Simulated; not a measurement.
## Does relaxation matter for the field gradients of SrTiO3?

Start: a structure deposited in the COD, taken as it stands.

Space group I4/mcm (No. 140); a = 5.5110, c = 7.7960 Å.

```csv
site,Wyckoff,site symmetry,x,y,z
Sr,4b,-42m,0.0000,0.5000,0.2500
Ti,4c,4/m..,0.0000,0.0000,0.0000
O5,4a,422,0.0000,0.0000,0.2500
O7,8h,m.2m,0.2451,0.7451,0.0000
```

One atom of each set is listed; the run and its k-mesh use a cell of 10 atoms with edges of 5.51, 5.51, 5.51 Å.

Computed with an electronic-structure code: DFT, PBE, plane waves and PAW, scalar-relativistic, 420 eV cutoff, Γ-centred 8×8×8 k-points, Fermi–Dirac smearing 0.02 eV.

The largest force at the start is 0.016 eV/Å. Relaxing the ions at fixed cell moves them by 0.131 Å at most (atom 8, O) and 0.083 Å rms. End positions:

Sr (0.0000, 0.5000, 0.2500)
Ti (0.0000, 0.0000, 0.0000)
O5 (0.0000, 0.0000, 0.2500)
O7 (0.2283, 0.7283, 0.0000)

| site | moved (Å) | first shell before | first shell after | V_zz before (10²¹ V/m²) | η before |
| --- | --- | --- | --- | --- | --- |
| Sr | 0.000 | 12 O at 2.73–2.78 Å | 12 O at 2.64–2.88 Å | -0.071 | 0.00 |
| Ti | 0.000 | 6 O at 1.95 Å | 6 O at 1.95–1.96 Å | 0.012 | 0.00 |
| O5 | 0.000 | 2 Ti at 1.95 Å, angle 180° | 2 Ti at 1.95 Å, angle 180° | 1.24 | 0.00 |
| O7 | 0.131 | 2 Ti at 1.95 Å, angle 178° | 2 Ti at 1.96 Å, angle 170° | 1.25 | 0.01 |

Task: What are V_zz and η after the relaxation?

Result: 

```tsv
site	V_zz after	η after	change of V_zz
Sr	-1.43	0.00	-1.36
Ti	-0.31	0.00	-0.32
O5	1.21	0.00	-0.03
O7	1.45	0.03	+0.20
```

The largest change of V_zz is on Sr, from -0.071 to -1.43. In per cent, |V_zz| changes by -2 to +16 on O (all sites that start above 0.5).

At this cell the PBE pressure is 5 GPa, so with PBE the cell would grow if it were relaxed. Without spin–orbit coupling (the program notes it for Sr) the gradients can shift by some per cent, and by up to a factor of two, as the program warns.

Of two timed runs behind this (inputs of 10 atoms), the shorter took 2.9 s of wall time and the longer 11 s, on 4 threads of AMD EPYC 9R45 (Zen 5). Launch command: `dft run input.yaml --threads 4 --pin off --max-ram 8192MiB --backend cpu --events-out ev --progress --plain --runs-dir out`. The hosts were shared, so the times are rough. The program was a development build.
